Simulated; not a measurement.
BN: energy above lowest point as volume scale varies

Free energy against uniform scaling of the volume at fixed shape and fractions; periodic cell, basis, potentials, k mesh and filling as listed. The results are calculated, by an electronic-structure code.

The cell before it is scaled or strained (space group R3m, No. 160):
```
cell vectors (Å)
   1.2553     0.7247     3.3841
  -1.2553     0.7247     3.3841
   0.0000    -1.4495     3.3841
atoms (fractions of the cell vectors)
B   0.99967  0.99967  0.99967
N   0.33276  0.33276  0.33276
```

Settings of every row: functional PBEsol; dispersion none; potentials PAW; wave cutoff 500 eV; density cutoff 2000 eV; k mesh 10x10x10; k shift 0x0x0; occupations fixed; smearing width 0 eV; spin none; SCF threshold exponent -9.

Limits: a layered crystal: even scaling strains the bonds within the layers, so this curve is stiffer than the crystal under pressure; the cell comes from a prototype or a list of computed structures and needn't be the stable phase.

| row | volume scale | V (Å³/atom) | energy above lowest point (meV/atom) |
| --- | --- | --- | --- |
| 1 | 0.9406 | 8.688 | 20.5 |
| 2 | 0.9703 | 8.962 | 3.4 |
| 3 | 1 | 9.236 | 0 |
| 4 | 1.0297 | 9.51 | 8.4 |
| 5 | 1.0594 | 9.785 | ? |

Question: what energy above lowest point should row 5 give?

Worked fit of energy above lowest point. Take u = (V_r/V)^(2/3) − 1 with V_r = 9.099 Å³ an atom, which is twice the finite (Eulerian) strain; such expansions in the strain, on which the Birch-Murnaghan equation of state is built, carry the rest volume and the bulk modulus. The shown rows have u = 0.03129, 0.01017, -0.00991, -0.02902. Least squares give energy above lowest point = 0.11 + 165.3 × u + 15540 × u² meV/atom; a straight line predicts inner rows, each left out in turn, worse (root mean square 9 against 0.0015 meV/atom). All shown rows lie on it to the printed digit. Its lowest point lies at u = -0.0053, or V = 9.172 Å³ an atom, and the curvature there gives the bulk modulus at fixed shape and fractions, B = (4/9)(1 + u)² E″(u)/V = 239 GPa. Letting shape and atoms relax would as a rule lower it, by much in layered, chain or molecular crystals. The withheld row has u = -0.0473, so the fit gives 0.11 + 165.3 × (-0.0473) + 15540 × (-0.0473)² = 27.1 meV/atom.

The calculation gave 27.2 meV/atom. The fit lies 0.1 meV/atom (0.37 % of the column's range) below it, one unit of the last digit. This row lies beyond the range of the fit.

Timing: 5 timed runs behind this (inputs of 2 atoms) needed 1.6 to 1.8 s of wall time each (median 1.7 s), on one thread of Arm Neoverse V2. The hosts were shared with other jobs. The program was a development build.
